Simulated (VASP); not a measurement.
# MgF2 (Pa-3) in VASP: relaxation of cell and atoms with PBEsol

Aim: the relaxation of cell and atoms of MgF2 with PBEsol.

All numbers are computed with VASP 6.6.1; they aren't measurements. Logs are shortened: lines on timing, memory, paths and dates and some standing lists are left out, and cuts for length are marked.

### Step 1. Starting point

The structure is cubic, space group Pa-3 (No. 205). The conventional cell has a = 5.012 Å, b = 5.012 Å, c = 5.012 Å, α = 90.00°, β = 90.00°, γ = 90.00°. Mg (site symmetry -3) has 6 F at 2.05 Å as nearest neighbours. F (site symmetry 3) is surrounded by 3 Mg at 2.05 Å.

The cell comes from a database or a generator and needn't be the stable form of this composition.

### Step 2. Relaxation of cell and atoms, PBEsol

Contents of INCAR:

```
PREC = Accurate
ENCUT = 600
EDIFF = 1E-7
ISMEAR = 0
SIGMA = 0.02
LREAL = F
LASPH = T
NELM = 60
ALGO = Normal
ISIF = 3
LWAVE = F
LCHARG = F
GGA = PS
IBRION = 2
NSW = 90
EDIFFG = -0.005
```

Contents of KPOINTS:

```
Automatic mesh
0
Gamma
  4 4 4
```

Contents of POSCAR:

```
MgF2
1.0
    5.0123390000      0.0000000000      0.0000000000
    0.0000000000      5.0123390000      0.0000000000
    0.0000000000      0.0000000000      5.0123390000
Mg F
4 8
Direct
    0.0000000000      0.5000000000      0.5000000000
    0.5000000000      0.5000000000      0.0000000000
    0.5000000000      0.0000000000      0.5000000000
    0.0000000000      0.0000000000      0.0000000000
    0.3399270000      0.1600730000      0.8399270000
    0.1600730000      0.8399270000      0.3399270000
    0.8399270000      0.3399270000      0.1600730000
    0.6600730000      0.6600730000      0.6600730000
    0.3399270000      0.3399270000      0.3399270000
    0.1600730000      0.6600730000      0.8399270000
    0.8399270000      0.1600730000      0.6600730000
    0.6600730000      0.8399270000      0.1600730000
```

Potentials or basis: VASP PAW PBE potentials, release 64 (Mg, F).

Run with:

```bash
> cat potpaw_PBE.64/Mg/POTCAR potpaw_PBE.64/F/POTCAR > POTCAR
> mpirun -np 1 vasp_std > vasp.out
```

OUTCAR:

```text
PREC = Accurate
   ENCUT = 600
   EDIFF = 1E-7
   ISMEAR = 0
   LREAL = F
   LASPH = T
   NELM = 60
   ISIF = 3
   GGA = PS
   IBRION = 2
   NSW = 90
   EDIFFG = -0.005

 ion  position               nearest neighbor table
   1  0.000  0.500  0.500-   7 2.05  10 2.05   8 2.05   9 2.05   6 2.05  11 2.05   2 3.54   3 3.54
                             4 3.54   2 3.54   4 3.54   3 3.54   4 3.54   4 3.54   2 3.54   3 3.54
   2  0.500  0.500  0.000-   8 2.05   9 2.05   5 2.05   7 2.05  10 2.05  12 2.05   1 3.54   3 3.54
                             4 3.54   1 3.54   3 3.54   3 3.54   4 3.54   3 3.54   1 3.54   4 3.54
   3  0.500  0.000  0.500-   5 2.05  12 2.05   8 2.05   9 2.05  11 2.05   6 2.05   1 3.54   2 3.54
                             4 3.54   2 3.54   4 3.54   1 3.54   2 3.54   2 3.54   1 3.54   4 3.54
   4  0.000  0.000  0.000-   6 2.05  11 2.05   7 2.05  10 2.05   5 2.05  12 2.05   1 3.54   2 3.54
                             3 3.54   1 3.54   3 3.54   1 3.54   2 3.54   1 3.54   2 3.54   3 3.54
   5  0.340  0.160  0.840-   3 2.05   2 2.05   4 2.05
   6  0.160  0.840  0.340-   4 2.05   3 2.05   1 2.05
   7  0.840  0.340  0.160-   1 2.05   2 2.05   4 2.05
   8  0.660  0.660  0.660-   2 2.05   1 2.05   3 2.05
   9  0.340  0.340  0.340-   2 2.05   1 2.05   3 2.05
  10  0.160  0.660  0.840-   1 2.05   2 2.05   4 2.05
  11  0.840  0.160  0.660-   4 2.05   3 2.05   1 2.05
  12  0.660  0.840  0.160-   3 2.05   2 2.05   4 2.05

  LATTYP: Found a simple cubic cell.
 ALAT       =     5.0123390000

  Lattice vectors:

 A1 = (   5.0123390000,   0.0000000000,   0.0000000000)
 A2 = (   0.0000000000,   5.0123390000,   0.0000000000)
 A3 = (   0.0000000000,   0.0000000000,   5.0123390000)

Analysis of symmetry for initial positions (statically):
=====================================================================
 Subroutine PRICEL returns:
 Original cell was already a primitive cell.

 Routine SETGRP: Setting up the symmetry group for a
 simple cubic supercell.

 Subroutine GETGRP returns: Found 24 space group operations
 (whereof  6 operations were pure point group operations)
 out of a pool of 48 trial point group operations.

The static configuration has the point symmetry S_6 .
 The point group associated with its full space group is T_h .

Analysis of symmetry for dynamics (positions and initial velocities):
=====================================================================
 Subroutine PRICEL returns:
 Original cell was already a primitive cell.

 Routine SETGRP: Setting up the symmetry group for a
 simple cubic supercell.

 Subroutine GETGRP returns: Found 24 space group operations
 (whereof  6 operations were pure point group operations)
 out of a pool of 48 trial point group operations.

The dynamic configuration has the point symmetry S_6 .
 The point group associated with its full space group is T_h .

 Subroutine INISYM returns: Found 24 space group operations
 (whereof  6 operations are pure point group operations),
 and found     1 'primitive' translations

----------------------------------------------------------------------------------------

                                     Primitive cell

  volume of cell :     125.9277

  direct lattice vectors                    reciprocal lattice vectors
     5.012339000  0.000000000  0.000000000     0.199507655  0.000000000  0.000000000
     0.000000000  5.012339000  0.000000000     0.000000000  0.199507655  0.000000000
     0.000000000  0.000000000  5.012339000     0.000000000  0.000000000  0.199507655

  length of vectors
     5.012339000  5.012339000  5.012339000     0.199507655  0.199507655  0.199507655

  position of ions in fractional coordinates (direct lattice)
     0.000000000  0.500000000  0.500000000
     0.500000000  0.500000000  0.000000000
     0.500000000  0.000000000  0.500000000
     0.000000000  0.000000000  0.000000000
     0.339927000  0.160073000  0.839927000
     0.160073000  0.839927000  0.339927000
     0.839927000  0.339927000  0.160073000
     0.660073000  0.660073000  0.660073000
     0.339927000  0.339927000  0.339927000
     0.160073000  0.660073000  0.839927000
     0.839927000  0.160073000  0.660073000
     0.660073000  0.839927000  0.160073000

  ion indices of the primitive-cell ions
   primitive index   ion index
                 1           1
                 2           2
                 3           3
                 4           4
                 5           5
                 6           6
                 7           7
                 8           8
                 9           9
                10          10
                11          11
                12          12

----------------------------------------------------------------------------------------

 KPOINTS: Automatic mesh

Automatic generation of k-mesh.
 Grid dimensions read from file:
 generate k-points for:    4    4    4

 Generating k-lattice:

  Cartesian coordinates                     Fractional coordinates (reciprocal lattice)
     0.049876914  0.000000000  0.000000000     0.250000000  0.000000000  0.000000000
     0.000000000  0.049876914  0.000000000     0.000000000  0.250000000  0.000000000
     0.000000000  0.000000000  0.049876914     0.000000000  0.000000000  0.250000000

  Length of vectors
     0.049876914  0.049876914  0.049876914

  Shift w.r.t. Gamma in fractional coordinates (k-lattice)
     0.000000000  0.000000000  0.000000000

 Subroutine IBZKPT returns following result:
 ===========================================

 Found     11 irreducible k-points:

 Following reciprocal coordinates:
            Coordinates               Weight
  0.000000  0.000000  0.000000      1.000000
  0.250000  0.000000  0.000000      6.000000
  0.500000  0.000000  0.000000      3.000000
  0.250000  0.250000  0.000000     12.000000
  0.500000  0.250000  0.000000      6.000000
 -0.250000  0.500000  0.000000      6.000000
  0.500000  0.500000  0.000000      3.000000
  0.250000  0.250000  0.250000      8.000000
  0.500000  0.250000  0.250000     12.000000
  0.500000  0.500000  0.250000      6.000000
  0.500000  0.500000  0.500000      1.000000
   k-points           NKPTS =     11   k-points in BZ     NKDIM =     11   number of bands    NBANDS=     39
   number of dos      NEDOS =    301   number of ions     NIONS =     12
   total plane-waves  NPLWV =  64000
   dimension x,y,z NGX =    40 NGY =   40 NGZ =   40
   dimension x,y,z NGXF=    80 NGYF=   80 NGZF=   80
   ions per type =               4   8
   NGX,Y,Z   is equivalent  to a cutoff of  13.27, 13.27, 13.27 a.u.
   NGXF,Y,Z  is equivalent  to a cutoff of  26.53, 26.53, 26.53 a.u.
 SYSTEM =  unknown system
   PREC   = accura    normal or accurate (medium, high low for compatibility)
   ISTART =      0    job   : 0-new  1-cont  2-samecut
   ICHARG =      2    charge: 1-file 2-atom 10-const
   ISPIN  =      1    spin polarized calculation?
   LNONCOLLINEAR =      F non collinear calculations
   LSORBIT =      F    spin-orbit coupling
   LASPH  =      T    aspherical Exc in radial PAW
   ENCUT  =  600.0 eV  44.10 Ry    6.64 a.u.  10.01 10.01 10.01*2*pi/ulx,y,z
   NELM   =     60;   NELMIN=  2; NELMDL= -5     # of ELM steps
   EDIFF  = 0.1E-06   stopping-criterion for ELM
   LREAL  =      F    real-space projection
   EDIFFG = -.5E-02   stopping-criterion for IOM
   NSW    =     90    number of steps for IOM
   IBRION =      2    ionic relax: 0-MD 1-quasi-New 2-CG
   NFREE  =      1    steps in history (QN), initial steepest desc. (CG)
   ISIF   =      3    stress and relaxation
   ISYM   =      2    0-nonsym 1-usesym 2-fastsym
   POTIM  = 0.5000    time-step for ionic-motion
   TEBEG  =    0.0;   TEEND  =   0.0 temperature during run
   PSTRESS=    0.0 pullay stress
   NELECT =      64.0000    total number of electrons
   NUPDOWN=      -1.0000    fix difference up-down
   EMIN   =  10.00;   EMAX   =-10.00  energy-range for DOS
   EFERMI =   0.00;   METHOD = LEGACY
   ISMEAR =     0;   SIGMA  =   0.02  broadening in eV -4-tet -1-fermi 0-gaus
   EFERMI_NEDOS =   21; number of points for ismear=-14 and -15
   IALGO  =     38    algorithm
   IMIX   =      4    mixing-type and parameters
     AMIX     =   0.40;   BMIX     =  1.00
     AMIX_MAG =   1.60;   BMIX_MAG =  1.00
  volume/ion in A,a.u.               =      10.49        70.82
  Fermi-wavevector in a.u.,A,eV,Ry     =   1.306455  2.468842 23.222752  1.706824
  Thomas-Fermi vector in A             =   2.437256
   LORBIT       =      0    0 simple, 1 ext, 2 COOP (PROOUT), +10 PAW based schemes
   GGA     = PS    functional components
   LHFCALC =     F    Hartree Fock is set to
   AEXX    =    0.0000 exact exchange contribution
   IVDW    =     0    specifies the selected vdW correction
   LEPSILON=     F    determine dielectric tensor
   LRPA    =     F    only Hartree local field effects (RPA)
 conjugate gradient relaxation of ions
 non-spin polarized calculation
 Gauss-broadening in eV      SIGMA  =   0.02
  energy-cutoff  :      600.00
  volume of cell :      125.93
 maximum number of plane-waves:      4224
   NGX = 21   NGY = 21   NGZ = 21

--------------------------------------- Ionic step        1  -------------------------------------------

 number of electron      64.0000024 magnetization

 Free energy of the ion-electron system (eV)
  ---------------------------------------------------
  ext. energy  EPLUGINS =         0.00000000
  ---------------------------------------------------
  free energy    TOTEN  =       -64.50618602 eV

  energy without entropy =      -64.50618602  energy(sigma->0) =      -64.50618602

------------------------ aborting loop because EDIFF is reached ----------------------------------------

  FORCE on cell =-STRESS in cart. coord.  units (eV):
  Direction    XX          YY          ZZ          XY          YZ          ZX
  --------------------------------------------------------------------------------------
  -------------------------------------------------------------------------------------
  Total       -3.6439601     -3.6439601     -3.6439601     -0.0000000      0.0000000      0.0000000
  in kB      -46.3620769    -46.3620769    -46.3620769     -0.0000000      0.0000000      0.0000000
  external PRESSURE =     -46.3620769 kB  Pullay stress =       0.0000000 kB
[... 215 lines left out ...]
  energy  without entropy=      -64.5902535570  energy(sigma->0) =      -64.59025356

--------------------------------------- Ionic step        6  -------------------------------------------

 number of electron      63.9999987 magnetization

 Free energy of the ion-electron system (eV)
  ---------------------------------------------------
  ext. energy  EPLUGINS =         0.00000000
  ---------------------------------------------------
  free energy    TOTEN  =       -64.59031747 eV

  energy without entropy =      -64.59031747  energy(sigma->0) =      -64.59031747

 E-fermi :  -0.4042     XC(G=0): -10.5292

 val. band max:       -0.5288760723   @ k =   0.0000   0.0000   0.0000
 cond. band min:       6.3352333994   @ k =   0.0000   0.0000   0.0000
 fundamental gap:      6.8641094717
 Fermi energy:        -0.4041818614

 k-point     1 :       0.0000    0.0000    0.0000
  band No.  band energies     occupation
      1     -21.3385      2.00000
      2     -20.5138      2.00000
      3     -20.5138      2.00000
      4     -20.5138      2.00000
      5     -20.2971      2.00000
      6     -20.2971      2.00000
[... 490 lines left out ...]
  FREE ENERGIE OF THE ION-ELECTRON SYSTEM (eV)
  ---------------------------------------------------
  free  energy   TOTEN  =       -64.5903174659 eV

  energy  without entropy=      -64.5903174659  energy(sigma->0) =      -64.59031747

 reached required accuracy - stopping structural energy minimisation
```

Run time: 2.8 min. Hardware: 1 thread of Intel Xeon Platinum 8488C (Sapphire Rapids), shared host; peak memory 0.27 GiB.

Results:

* Free energy: -64.5903 eV
* Relaxed volume: 10.03 Å³/atom
* Relaxed cell: a = 4.937 Å, b = 4.937 Å, c = 4.937 Å, α = 90.00°, β = 90.00°, γ = 90.00°
* Space group after relaxing (to 0.05 Å): Pa-3 (No. 205)
* Energy gained by relaxing: 7.0 meV/atom
* Ionic steps: 6
* Pressure after relaxing: 0.0 GPa
* Band gap on the k mesh: 6.86 eV, direct

The path:
| step | energy change (eV) | largest force (eV/Å) | pressure (GPa) | volume (Å³) |
| --- | --- | --- | --- | --- |
| 1 | 0.0000 | 0.0228 | -4.64 | 125.93 |
| 2 | -0.0839 | 0.0100 | -0.10 | 120.47 |
| 3 | -0.0839 | 0.0106 | 0.00 | 120.37 |
| 4 | -0.0840 | 0.0094 | -0.01 | 120.37 |
| 5 | -0.0841 | 0.0061 | 0.00 | 120.35 |
| 6 | -0.0841 | 0.0008 | 0.01 | 120.32 |

Final structure:
```
CELL_PARAMETERS angstrom
4.93687 0.00000 0.00000
0.00000 4.93687 0.00000
0.00000 0.00000 4.93687
ATOMIC_POSITIONS crystal
Mg 0.00000 0.50000 0.50000
Mg 0.50000 0.50000 0.00000
Mg 0.50000 0.00000 0.50000
Mg 0.00000 0.00000 0.00000
F 0.34040 0.15960 0.84040
F 0.15960 0.84040 0.34040
F 0.84040 0.34040 0.15960
F 0.65960 0.65960 0.65960
F 0.34040 0.34040 0.34040
F 0.15960 0.65960 0.84040
F 0.84040 0.15960 0.65960
F 0.65960 0.84040 0.15960
```

Levels at points of the mesh, in eV from the valence-band top:
| k point | band 29 | band 30 | band 31 | band 32 | band 33 | band 34 | band 35 | band 36 |
| --- | --- | --- | --- | --- | --- | --- | --- | --- |
| (0.00, 0.00, 0.00) | -0.30 | 0.00 | 0.00 | 0.00 | 6.86 | 12.54 | 12.54 | 12.54 |
| (0.50, 0.00, 0.00) | -0.30 | -0.30 | -0.06 | -0.06 | 9.17 | 9.17 | 12.92 | 12.92 |
| (0.50, 0.50, 0.00) | -0.28 | -0.28 | -0.28 | -0.28 | 10.74 | 10.74 | 10.74 | 10.74 |
| (0.50, 0.50, 0.50) | -0.51 | -0.51 | -0.51 | -0.51 | 11.86 | 11.86 | 11.86 | 11.86 |

Caveat: the PAW data sets were made with another functional, which shifts forces and pressure a little.
